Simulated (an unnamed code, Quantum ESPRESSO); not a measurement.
**TiNi: programs and potentials compared**

```
Ni Ti
1.0
     2.88370    0.00000    0.00000
     0.00000    4.10620    0.00000
    -0.64457    0.00000    4.62268
Ni Ti
2 2
Direct
  0.03870 0.75000 0.17480
  0.96130 0.25000 0.82520
  0.58870 0.25000 0.28160
  0.41130 0.75000 0.71840
```

Alike in all runs: task band structure; functional PBEsol; k mesh 9 × 7 × 6; occupations fermi-dirac, width 0.05 eV; collinear spin, ferromagnetic start; no spin-orbit coupling. Pressure is positive in compression and, in plane waves, holds the error of the finite cutoff, which the unnamed code's Pulay term estimates and takes out.

| program and potentials | plane-wave cutoff (eV) | notes | pressure (GPa) | net moment per atom (μB) | largest force (eV/Å) |
| --- | --- | --- | --- | --- | --- |
| Quantum ESPRESSO, GBRV 1.5 PBEsol | 612 | - | -5.95 | 0.00 | 0.138 |
| unnamed code, PAW datasets made for the crystal | 300 | - | -5.86 | 0.00 | 0.142 |
| unnamed code, all-electron LAPW, scalar-relativistic | - | - | ? | ? | ? |

Estimate from the other rows what the run with the unnamed code, all-electron LAPW, scalar-relativistic gave.

Pressure -5.86 GPa; net moment per atom 0.00 μB; largest force 0.143 eV/Å. The other rows, which needn't bracket it: pressure -5.95 to -5.86; net moment per atom 0.00; largest force 0.138 to 0.142.

Wall times with 4 atoms in the input: PBEsol band structure in the unnamed code (2 runs), 50 to 52 s each on 4 threads. They ran on Arm Neoverse V2. The hosts were shared, so the times are rough. The unnamed code was a development build. Quantum ESPRESSO was version 7.5.
